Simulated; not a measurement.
Input and command of a calculation (plane waves; scalar-relativistic PAW potentials unless the input names others):

```yaml
crystal:
  lattice:
    - [-3.6766528457, 3.6766528457, 5.19878325]
    - [3.6766528457, -3.6766528457, 5.19878325]
    - [3.6766528457, 3.6766528457, -5.19878325]
  atoms:
    - { symbol: K, position: [0.25, 0.75, 0.5] }
    - { symbol: K, position: [0.75, 0.25, 0.5] }
    - { symbol: Te, position: [0.0, 0.0, 0.0] }
    - { symbol: Cl, position: [0.2464698058, 0.2464698058, 0.0] }
    - { symbol: Cl, position: [0.7535301942, 0.7535301942, 0.0] }
    - { symbol: Cl, position: [0.2464339445, 0.2464339445, 0.4928678891] }
    - { symbol: Cl, position: [0.2464339445, 0.7535660555, 0.0] }
    - { symbol: Cl, position: [0.7535660555, 0.7535660555, 0.5071321109] }
    - { symbol: Cl, position: [0.7535660555, 0.2464339445, 0.0] }
basis:
  ecutwfc: 420
kpoints:
  mp_grid: { grid: [6, 6, 6] }
hamiltonian:
  xc: pbe
  dispersion: d3bj
scf:
  occupations: { method: gaussian, width: 0.02 }
  n_extra_bands: 1
output:
  forces: true
  eigenvalues: true
  stress: true
```

```bash
dft run input.yaml --threads 1 --pin off --max-ram 2560MiB --backend cpu --events-out ev --progress --plain --runs-dir out
```

Abridged log:
```
scf.n_extra_bands = 1 over 38 filled bands (N_el = 76.0): the run solves 39 bands
Pseudopotentials: kind: paw
Pseudopotential: K, paw, valence charge 9, recommended cutoff 420 eV (normal)
Pseudopotential: Te, paw, valence charge 16, recommended cutoff 420 eV (normal)
Pseudopotential: Cl, paw, valence charge 7, recommended cutoff 420 eV (normal)
Functional definition: PBE
Crystal: 9 atoms, lattice volume = 281.104 Å³
Basis set: ecut = 420 eV, 5577 PW (Γ), exchange–correlation on 100×100×100 points (8 copies of the dense FFT grid, shifted against one another)
Bands: 39, of which v1, the nominal top of the filled ones, is band 38 counted from 1 (37 counted from 0)
Symmetry: 16 space group operations
Space group: I4/mmm (ITA 139), of the structure as read, at distance tolerance 6.6e-5 Å
k-points: 30 of 216
Initial density: superposition of atomic densities (neutral atoms: chi_scale 0, normalization atom), corrected by the library's trained network
Initial wavefunctions: pseudopotential atomic-orbital guess
Functional: x = pbe(κ = 0.804, μ = 0.21951497), c = pbe(β = 0.06672455)
SCF iter   1: F=—  HF=-16545.532223 eV  |F-HF|=—  |Δ(HF+E_count)|=         —  Δρ=4.71e-4  dr2=5.18e-4  ethr=1.77e-3  ⟨swp⟩=6.8  Hψ=5494  notcnv=0
SCF iter   2: F=—  HF=-16545.531229 eV  |F-HF|=—  |Δ(HF+E_count)|=   9.94e-4  Δρ=2.51e-4  dr2=9.19e-5  ethr=6.81e-7  ⟨swp⟩=3.2  Hψ=3494  notcnv=0
SCF iter   3: F=—  HF=-16545.531184 eV  |F-HF|=—  |Δ(HF+E_count)|=   4.44e-5  Δρ=1.37e-4  dr2=2.34e-5  ethr=1.21e-7  ⟨swp⟩=2.0  Hψ=2307  notcnv=0
SCF iter   4: F=—  HF=-16545.531253 eV  |F-HF|=—  |Δ(HF+E_count)|=   6.86e-5  Δρ=2.32e-5  dr2=1.71e-6  ethr=3.07e-8  ⟨swp⟩=2.0  Hψ=2310  notcnv=0
SCF iter   5: F=—  HF=-16545.531254 eV  |F-HF|=—  |Δ(HF+E_count)|=   1.15e-6  Δρ=7.42e-6  dr2=2.85e-7  ethr=2.25e-9  ⟨swp⟩=2.0  Hψ=2307  notcnv=0
SCF iter   6: F=-16545.531254 eV  HF=-16545.531254 eV  |F-HF|=2.36e-8  |Δ(HF+E_count)|=   1.33e-8  Δρ=2.56e-6  dr2=2.71e-8  ethr=1.32e-10  ⟨swp⟩=5.1  Hψ=4740  notcnv=0
SCF 1 converged in 6 iterations: F = -16545.531254 eV  dr2 = 2.71e-8
SCF converged after 6 iterations
Free energy (F): -16545.531254 eV
Harris-Foulkes:  -16545.531254 eV  (|F-HF|=2.36e-8)
Internal energy: -16545.531254 eV  (E = F + TS)
E sigma→0 (E₀):  -16545.531254 eV
Fermi energy:    3.372148 eV
  E_disp       = -1.762503  (pairwise vdW)
--- Forces (eV/Å), atoms counted from 1 ---
  atom   1  K      0.00000000     0.00000000     0.00000000
  atom   2  K      0.00000000     0.00000000     0.00000000
  atom   3  Te     0.00000000     0.00000000     0.00000000
  atom   4  Cl     0.00000000     0.00000000     0.00228835
  atom   5  Cl     0.00000000     0.00000000    -0.00228835
  atom   6  Cl     0.00180942     0.00180942     0.00000000
  atom   7  Cl    -0.00180942     0.00180942     0.00000000
  atom   8  Cl    -0.00180942    -0.00180942     0.00000000
  atom   9  Cl     0.00180942    -0.00180942     0.00000000
--- Stress (GPa, compression-positive) ---
       -1.007353       0.000000       0.000000
        0.000000      -1.007353       0.000000
        0.000000       0.000000      -1.006703
  P = ⅓ Tr σ = -1.0071 GPa (-10.071 kbar)
```

Apart from outputs and the relaxation, which only the reference makes, the input differs from a reference run on usual settings in scf.n_extra_bands: not typed → 1; hamiltonian.dispersion: not typed → "d3bj". The reference, at the same geometry, ended its own course with pressure 0.00 GPa, largest force 0.000 eV/Å, gap on the mesh 2.58 eV. This run converged in 6 SCF iterations with an energy at zero smearing 196 meV/atom below the reference's (the Hamiltonian itself differs), pressure -1.01 GPa, largest force 0.003 eV/Å, gap on the mesh 2.58 eV.

The run took 20 s on 1 thread of Arm Neoverse V1, with other jobs on the host, peak memory 0.61 GiB.